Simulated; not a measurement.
# CuO: relaxation of cell and atoms with PBEsol+U

The system is CuO.

```
Cu O
1.0
    -2.34185    1.71130    0.00000
     0.85003    0.00000   -5.05787
    -2.34185   -5.13390    0.00000
Cu O
4 4
Direct
  0.24800 0.00060 0.24330
  0.74800 0.00060 0.74330
  0.99800 0.50060 0.49330
  0.49800 0.50060 0.99330
  0.70720 0.75060 0.28410
  0.20720 0.75060 0.78410
  0.78880 0.25060 0.20250
  0.30482 0.24579 0.75612
```

- Program: an electronic-structure code
- Task: relaxation of cell and atoms
- Functional: PBEsol
- Potentials or basis: built-in PAW
- Cutoff: 420 eV (not typed: the program's choice for these potentials)
- k mesh: 9 × 5 × 5
- Occupations: fermi-dirac, width 0.05 eV
- Spin: no spin polarisation
- Hubbard terms: Cu d U = 5.3 eV
- Hubbard projectors: ortho-atomic (the default)
- Double counting: fll (the default)

```
Relaxed volume                         : 10.86 Å³/atom
Relaxed cell                           : a = 2.913 Å, b = 5.117 Å, c = 6.483 Å, α = 90.04°, β = 115.99°, γ = 90.06°
Space group after relaxing (to 0.05 Å) : Cccm (No. 66)
Energy gained by relaxing              : 59.1 meV/atom
Ionic steps                            : 24
Pressure after relaxing                : 0.0 GPa
Band gap on the k mesh                 : none (metal or under the smearing width)
```

Step by step:
```csv
step,energy change (eV),largest force (eV/Å),volume (Å³)
1,0.0000,2.5991,81.08
2,-0.1785,1.7920,82.05
3,-0.3600,0.6134,82.81
4,-0.3808,0.0214,84.39
5,-0.3837,0.0042,83.99
6,-0.3835,0.0032,84.04
7,-0.4195,0.0037,84.04
8,-0.4315,0.0088,84.96
9,-0.4277,0.0291,86.27
10,-0.4328,0.0044,85.82
11,-0.4539,0.0047,85.82
12,-0.4591,0.0136,86.35
13,-0.4590,0.0341,86.52
14,-0.4581,0.0230,86.70
15,-0.4595,0.0081,86.49
16,-0.4592,0.0053,86.55
17,-0.4672,0.0054,86.55
18,-0.4690,0.0138,86.73
19,-0.4689,0.0011,86.77
20,-0.4714,0.0013,86.77
21,-0.4719,0.0020,86.84
22,-0.4726,0.0022,86.84
23,-0.4728,0.0011,86.85
24,-0.4730,0.0011,86.85
```

Final structure:
```xyz
8
Lattice="-2.0660 2.0468 -0.1603 0.4040 0.0005 -5.1008 -2.0678 -6.1427 -0.1600" Properties=species:S:1:pos:R:3 pbc="T T T"
Cu   -1.0336   -1.0238   -0.0801
Cu   -3.1002   -3.0720   -0.2402
Cu   -2.8978   -1.0244   -2.7907
Cu   -2.8987   -5.1192   -2.7905
O    -1.7639   -0.0020   -3.9841
O    -1.7645   -4.0970   -3.9839
O    -1.9652    0.0015   -1.4371
O    -1.9659   -4.0934   -1.4370
```

Levels at points of the mesh, in eV from the Fermi level:
```tsv
k point	band 47	band 48	band 49	band 50	band 51	band 52	band 53	band 54
(0.00, 0.00, 0.00)	-2.18	-1.87	0.33	0.57	0.73	0.76	1.74	4.16
```

Eigenvalues of the final occupation matrices:
```
  site  spin  trace               eigenvalues
site 1     1   4.76  0.80 0.97 0.99 0.99 1.00
site 2     1   4.76  0.80 0.97 0.99 0.99 1.00
site 3     1   4.76  0.80 0.97 0.99 0.99 1.00
site 4     1   4.76  0.80 0.97 0.99 0.99 1.00
```

It took 12 min on 4 threads of Arm Neoverse V1 (shared host), peak memory 0.98 GiB.

Caveat: the plane-wave basis is chosen anew once the cell has moved, so the energies of steps on either side of that aren't comparable; the pressure holds a Pulay correction of +0.7 GPa for the finite cutoff; the run has no spin polarisation; U without spin polarisation on a metal has little footing; the PAW data sets come from PBE, with cores solved anew for the run's functional, which leaves a small shift of forces and pressure. Zero-point motion and thermal expansion aren't in these numbers.
